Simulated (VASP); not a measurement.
GaBi:

```
CELL_PARAMETERS angstrom
0.00000 3.16672 3.16672
3.16672 0.00000 3.16672
3.16672 3.16672 0.00000
ATOMIC_POSITIONS crystal
Ga 0.25000 0.25000 0.25000
Bi 0.00000 0.00000 0.00000
```

The cell comes from a database or a generator and needn't be the stable form of this composition.

Base run:

- Program: VASP 6.6.1
- Functional: PBEsol
- Potentials or basis: VASP PAW PBE potentials, release 64 (Ga_d, Bi_d)
- Cutoff: 520 eV
- k mesh: 10 × 10 × 10
- Occupations: gaussian, width 0.03 eV
- Spin: no spin polarisation

Its results: pressure 0.0 GPa.

Problem. The run is repeated on the same cell with these changes: functional from PBEsol to LDA; potentials or basis from VASP PAW PBE potentials, release 64 (Ga_d, Bi_d) to VASP PAW LDA potentials, release 64 (Ga_d, Bi_d). What comes out?

Solution. Pressure -1.3 GPa.

Caveats: the PAW data sets were made with another functional, which shifts forces and pressure a little (some runs).

Wall times with 2 atoms in the input: LDA band structure, 1.8 min; PBEsol band structure, 2 min. They ran on one MPI rank of Intel Xeon 6975P-C (Granite Rapids). Launch command: `mpirun -np 1 vasp_std > vasp.out`. Each time covers all that its run computed. The hosts were shared with other jobs.
